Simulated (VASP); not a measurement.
Runs of VASP 6.6.1 on TlBr. It takes space group Fm-3m (No. 225, cubic). Conventional cell: a = 6.684 Å, b = 6.684 Å, c = 6.684 Å, α = 90.00°, β = 90.00°, γ = 90.00°. Tl (site symmetry m-3m) is surrounded by 6 Br at 3.34 Å. Br (site symmetry m-3m) is surrounded by 6 Tl at 3.34 Å. The cell comes from a database or a generator and needn't be the stable form of this composition.

```csv
task,level,potentials or basis,spin,cell,cutoff (eV),smearing,gap on the mesh (eV),pressure (GPa),moment (μB)
single point,LDA,"VASP PAW LDA potentials, release 64 (Tl_d, Br)",off,as given,520,gaussian 0.05 eV,2.20,-2.3,-
band structure,PBEsol+D3,"VASP PAW PBE potentials, release 64 (Tl_d, Br)","collinear, ferromagnetic start",volume scaled by 0.92,520,gaussian 0.01 eV,-,-,0.00
single point,optPBE-vdW,"VASP PAW PBE potentials, release 64 (Tl_d, Br)",off,as given,520,gaussian 0.01 eV,(b),0.6,-
electric field gradients,PBEsol+D3,"VASP PAW PBE potentials, release 64 (Tl_d_GW, Br_GW)","collinear, ferromagnetic start",as given,550,fermi-dirac 0.05 eV,(a),0.0,0.00
```

Alike in all rows: k mesh 7 × 7 × 7.

Task: Estimate the missing entries.

Result: (a) 2.32; (b) 2.46.

Caveats: spin-orbit coupling is left out, which as a rule narrows the gap of such compounds by several tenths of an eV (some runs); an odd mesh through Γ misses points on the zone boundary, where band edges often lie (some runs); the PAW data sets were made with another functional, which shifts forces and pressure a little (some runs); spin-orbit coupling is left out, which moves the levels of the heavy elements (some runs); pairwise dispersion overbinds metals, which lowers pressure and volume (some runs).

A k mesh can miss the band edges, and the runs leave out spin-orbit coupling on Br, Tl.

The runs don't all hold the same shells in valence.

Runs at the PBE level aren't shown here.

Time and hardware: 4 timed runs behind this (inputs of 2 atoms) needed 25 to 91 s of wall time each, on one MPI rank of Intel Xeon Platinum 8375C (Ice Lake). Of these: LDA single point, 25 s; optPBE-vdW single point, 68 s; PBEsol+D3 band structure, 91 s. Each time covers all that its run computed. The hosts were shared with other jobs.
